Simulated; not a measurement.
input.yaml for NiBr2

```yaml
crystal:
  lattice:
    - [1.8328565302, 1.0582002111, 6.5357742117]
    - [-1.8328565302, 1.0582002111, 6.5357742117]
    - [0.0, -2.1164004221, 6.5357742117]
  atoms:
    - { symbol: Ni, position: [0.0, 0.0, 0.0], spin: 1.55 }
    - { symbol: Br, position: [0.26110778, 0.26110778, 0.26110778], spin: 0.24 }
    - { symbol: Br, position: [0.73889222, 0.73889222, 0.73889222], spin: 0.24 }
basis: {}
kpoints:
  mp_grid: { grid: [1, 1, 6], shift: [0.25, 0.25, 0.25] }
hamiltonian:
  xc: pbe
scf:
  occupations: { method: gaussian, width: 0.1 }
  lower_state_search: "off"
  max_iter: 80
  convergence: { dr2_threshold: "1e-4 eV" }
output:
  forces: true
  stress: true
  eigenvalues: true
  populations: true
magnetization:
  spin_polarized: true
```

Command:

```bash
dft run input.yaml --threads 1 --pin off --max-ram 1331MiB --backend cpu --events-out ev --progress --plain --runs-dir out
```

Output, shortened (HF is the Harris–Foulkes energy, dr2 the density residual in eV):

```text
Warning: scf.convergence.dr2_threshold = 1e-4 eV is looser than this run's default, which is 1e-7 eV or tighter. The error in the forces grows as the threshold's square root, so leave the key out unless less accurate forces are enough
Warning: output.stress: scf.convergence.dr2_threshold = 1e-4 eV is looser than the 3e-10 eV advised for a printed stress (1e-10 eV for each atom of the cell: 3). What an SCF threshold leaves in a stress goes as its square root, and in the free energy as the threshold itself …
basis.fft_grid_basis auto: the FFT boxes are laid along the combinations [[1, 0, -1], [0, 1, -1], [0, 0, 1]] of the cell's own vectors, 3.666, 3.666 and 6.870 Å long. The dense box has 25×25×48 points. Along the cell's own vectors, as sized, it would have 48×48×48, 3.69 times as many. Of the 12 symmetry operations that the crystal satisfies within crystal.symmetry.tolerance (time reversal apart …
Pseudopotential: Ni, paw, valence charge 18, recommended cutoff 420 eV (normal)
Pseudopotential: Br, paw, valence charge 7, recommended cutoff 420 eV (normal)
Crystal: 3 atoms, lattice volume = 76.058 Å³
Basis set: ecut = 420 eV, 1491 PW (Γ), FFT grids on a1−a3, a2−a3, a3, exchange–correlation on 50×50×96 points (8 copies of the dense FFT grid, shifted against one another)
Bands: 22, of which v1, the nominal top of the filled ones, is band 16 counted from 1 (15 counted from 0)
Symmetry: 4 space group operations
k-points: 6
Initial density: superposition of atomic densities
Starting moments: Σ|m| = 2.03 μB on 3 of 3 sites
SCF iter   1: HF=-11407.449414 eV  Δρ=1.54e-1 (↑2.90e-2 ↓1.54e-1) dr2=2.58e1  dr2_m=2.93e0  M=0.860 μB ∫|m|=0.902 μB
spin=Collinear: Kerker preconditioning applied to the charge; magnetization (m = ρ↑ − ρ↓) channel mixes plain (no charge-response kernel on spin).
SCF iter   2: HF=-11405.126014 eV  Δρ=5.96e-2 (↑2.50e-2 ↓5.96e-2) dr2=1.88e0  dr2_m=3.80e-1  M=1.939 μB ∫|m|=1.966 μB
spin=Collinear: Resta preconditioning applied to the charge; magnetization (m = ρ↑ − ρ↓) channel mixes plain (no charge-response kernel on spin).
SCF iter   3: HF=-11404.580594 eV  Δρ=1.64e-2 (↑1.64e-2 ↓1.59e-2) dr2=7.22e-1  dr2_m=2.29e-2  M=1.983 μB ∫|m|=2.047 μB
SCF iter   4: HF=-11404.559210 eV  Δρ=6.29e-3 (↑6.29e-3 ↓5.84e-3) dr2=4.47e-2  dr2_m=1.29e-2  M=1.999 μB ∫|m|=2.064 μB
   ...
SCF iter  12: HF=-11404.709410 eV  Δρ=8.10e-4 (↑5.93e-4 ↓8.10e-4) dr2=5.16e-5  dr2_m=3.41e-4  M=2.000 μB ∫|m|=2.079 μB
SCF iter  13: HF=-11404.710390 eV  Δρ=7.48e-4 (↑1.86e-4 ↓7.48e-4) dr2=5.23e-4  dr2_m=5.76e-5  M=2.000 μB ∫|m|=2.079 μB
SCF iter  14: F=-11404.710317 eV  HF=-11404.710312 eV  Δρ=8.01e-5 (↑7.70e-5 ↓8.01e-5) dr2=4.47e-6  dr2_m=9.20e-7  M=2.000 μB ∫|m|=2.079 μB
SCF 1 converged in 14 iterations: F = -11404.710317 eV  dr2 = 4.47e-6
SCF converged after 14 iterations
Magnetization: 2.0000 μB (17.0000 up, 15.0000 down)
Absolute magnetization: 2.0757 μB (∫|ρ↑−ρ↓|, with the PAW one-centre terms)
Per-site moments (μB) at R_I (Å): [(1.3138, 1.0504), (0.2617, 1.0504), (0.2617, 1.0504)]
Free energy (F): -11404.710317 eV
E sigma→0 (E₀):  -11404.710317 eV
Entropy (-TS):   -0.000000 eV (-0.000 meV/atom)
Fermi energy:    5.323953 eV
--- Forces (eV/Å), atoms counted from 1 ---
  atom   1  Ni     0.00000000     0.00000000     0.00000000
  atom   2  Br     0.00000000    -0.20063423    -0.23984807
  atom   3  Br     0.00000000     0.20063423     0.23984807
--- Stress (GPa, compression-positive) ---
       17.298419       0.000000       0.000000
        0.000000       3.336265       1.108087
        0.000000       1.107077       2.423027
  P = ⅓ Tr σ = 7.6859 GPa (76.859 kbar)
```

Settings here are deliberately varied, not converged.

Time and hardware: of two timed runs behind this (PBE single point; inputs of 3 atoms), the shorter needed 6.9 s of wall time and the longer 17 s, on one thread (processor not recorded). The program was a development build.
